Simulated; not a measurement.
Calculated gradients around a point defect for CdS with Cl replacing S

Defect: Cl replacing S, cell charge +1, 48 atoms; a supercell of CdS (wurtzite type, P6_3mc) built from a COD entry, with all atoms left at the host's positions.

```cif
data_structure
_symmetry_space_group_name_H-M 'P 1'
_symmetry_Int_Tables_number 1
_cell_length_a 8.3000
_cell_length_b 12.4500
_cell_length_c 13.4740
_cell_angle_alpha 90.000
_cell_angle_beta 90.000
_cell_angle_gamma 120.000
_cell_volume 1205.80
loop_
_atom_site_label
_atom_site_type_symbol
_atom_site_fract_x
_atom_site_fract_y
_atom_site_fract_z
_atom_site_occupancy
Cd1 Cd 0.16667 0.22222 0.00000 1
Cd2 Cd 0.16667 0.22222 0.50000 1
Cd3 Cd 0.16667 0.55556 0.00000 1
Cd4 Cd 0.16667 0.55556 0.50000 1
Cd5 Cd 0.16667 0.88889 0.00000 1
Cd6 Cd 0.16667 0.88889 0.50000 1
Cd7 Cd 0.66667 0.22222 0.00000 1
Cd8 Cd 0.66667 0.22222 0.50000 1
Cd9 Cd 0.66667 0.55556 0.00000 1
Cd10 Cd 0.66667 0.55556 0.50000 1
Cd11 Cd 0.66667 0.88889 0.00000 1
Cd12 Cd 0.66667 0.88889 0.50000 1
Cd13 Cd 0.33333 0.11111 0.25000 1
Cd14 Cd 0.33333 0.11111 0.75000 1
Cd15 Cd 0.33333 0.44444 0.25000 1
Cd16 Cd 0.33333 0.44444 0.75000 1
Cd17 Cd 0.33333 0.77778 0.25000 1
Cd18 Cd 0.33333 0.77778 0.75000 1
Cd19 Cd 0.83333 0.11111 0.25000 1
Cd20 Cd 0.83333 0.11111 0.75000 1
Cd21 Cd 0.83333 0.44444 0.25000 1
Cd22 Cd 0.83333 0.44444 0.75000 1
Cd23 Cd 0.83333 0.77778 0.25000 1
Cd24 Cd 0.83333 0.77778 0.75000 1
Cl25 Cl 0.16667 0.22222 0.18750 1
S26 S 0.16667 0.22222 0.68750 1
S27 S 0.16667 0.55556 0.18750 1
S28 S 0.16667 0.55556 0.68750 1
S29 S 0.16667 0.88889 0.18750 1
S30 S 0.16667 0.88889 0.68750 1
S31 S 0.66667 0.22222 0.18750 1
S32 S 0.66667 0.22222 0.68750 1
S33 S 0.66667 0.55556 0.18750 1
S34 S 0.66667 0.55556 0.68750 1
S35 S 0.66667 0.88889 0.18750 1
S36 S 0.66667 0.88889 0.68750 1
S37 S 0.33333 0.11111 0.43750 1
S38 S 0.33333 0.11111 0.93750 1
S39 S 0.33333 0.44444 0.43750 1
S40 S 0.33333 0.44444 0.93750 1
S41 S 0.33333 0.77778 0.43750 1
S42 S 0.33333 0.77778 0.93750 1
S43 S 0.83333 0.11111 0.43750 1
S44 S 0.83333 0.11111 0.93750 1
S45 S 0.83333 0.44444 0.43750 1
S46 S 0.83333 0.44444 0.93750 1
S47 S 0.83333 0.77778 0.43750 1
S48 S 0.83333 0.77778 0.93750 1
```

Atom numbers follow the list; atoms alike are taken as one site, whose name carries the number of the first.

The defect sits at fractional position (0.1667, 0.2222, 0.1875).

The numbers come from a DFT calculation (PBE, plane waves and PAW, scalar-relativistic, 420 eV cutoff, Γ-centred 3×2×2 k-points, Fermi–Dirac smearing 0.01 eV, cell charge +1).

Conventions: |V_zz| ≥ |V_yy| ≥ |V_xx|, η = (V_xx − V_yy)/V_zz, C_Q = eQV_zz/h.

Moments used: Q(35Cl) = -81.12 mb; Q(33S) = -69.40 mb. A dash for C_Q marks nuclei without such a moment.

The last gradient column comes from a run on the pure host: its own cell of 4 atoms at the same lattice, PBE, 9×9×5 k-points, atoms as given. Small differences can come from the two k-meshes.

Q: What gradients do the nuclei at and around the defect feel?

A: The run is not spin-polarised.

| site | atoms alike | distance (Å) | to the next image (Å) | V_zz (10²¹ V/m²) | η | C_Q (MHz) | V_zz (η) in the pure host |
| --- | --- | --- | --- | --- | --- | --- | --- |
| Cl | 1 | 0.00 | 8.30 | 0.32 | 0.21 | -0.635 | S 0.11 (0.00) |
| Cd1 | 1 | 2.53 | 8.68 | 9.61 | 0.01 | – | -0.38 (0.00) |
| Cd15 | 1 | 2.54 | 8.68 | 9.93 | 0.10 | – | -0.38 (0.00) |
| Cd19 | 1 | 2.54 | 6.39 | 9.64 | 0.18 | – | -0.38 (0.00) |
| Cd13 | 1 | 2.54 | 6.39 | 9.61 | 0.18 | – | -0.38 (0.00) |
| S39 | 1 | 4.13 | 9.27 | 2.09 | 0.20 | -3.50 | 0.11 (0.00) |
| S40 | 1 | 4.13 | 9.27 | 1.88 | 0.02 | -3.16 | 0.11 (0.00) |
| S43 | 1 | 4.13 | 7.18 | 2.19 | 0.22 | -3.67 | 0.11 (0.00) |
| S44 | 1 | 4.13 | 7.18 | 1.81 | 0.19 | -3.03 | 0.11 (0.00) |
| S37 | 1 | 4.13 | 7.18 | 2.19 | 0.21 | -3.68 | 0.11 (0.00) |
| S38 | 1 | 4.13 | 7.18 | 1.80 | 0.18 | -3.01 | 0.11 (0.00) |
| S29 | 1 | 4.15 | 7.19 | 1.94 | 0.23 | -3.26 | 0.11 (0.00) |
| S28 | 1 | 7.91 | 7.91 | 0.45 | 0.44 | -0.762 | 0.11 (0.00) |
| Cd18 | 1 | 8.66 | 8.66 | -0.086 | 0.38 | – | -0.38 (0.00) |

The nearest sites are listed, then the nearest (where missing) and the farthest of each element: 14 of 48 sites, with |V_zz| up to 2.74 on the others.

Against the pure host, among the host's own atoms, the gradient tensor moves most on Cd1 at 2.53 Å, by 9.99 along its most changed direction (V_zz from -0.38 to 9.61); on Cd18, the farthest listed (8.66 Å), it moves by 0.30. On Cd15, Cd19, Cd13, S40, S44, S38 and S29 the largest value lies along another axis than in the host, so the two V_zz can't be compared directly. On Cd1 the defect's part outweighs the host's, and V_zz turns sign along the same axis.

The impurity has 4 Cd at 2.53–2.54 Å.

The defect repeats with the cell of 48 atoms, so it feels its images. S28 and Cd18 lie about as near to a second image as to the first, so V_zz and η there (zeros too) aren't those beside a lone defect. The shape of the repeated cell lowers the symmetry of the defect's site from 3m to 1, so η and the spread among like neighbours partly reflect the cell. A uniform background compensates the cell's charge. Without spin–orbit coupling (the program notes it for Cd) the gradients can shift by some per cent, and by up to a factor of two as the program warns. The neighbours have not yet relaxed around the defect (largest force 1.4 eV/Å), and relaxing can change the values around it severalfold.

Of two timed runs behind this (inputs of 4 to 48 atoms), the shorter needed 26 s of wall time and the longer 2.6 min, on 1 to 4 threads of Arm Neoverse N1 or Arm Neoverse V2. Launch command of the longer: `dft run input.yaml --threads 4 --pin off --max-ram 10240MiB --backend cpu --events-out ev --progress --plain --runs-dir out`. The machines were shared, so the times are rough. The program was a development build.
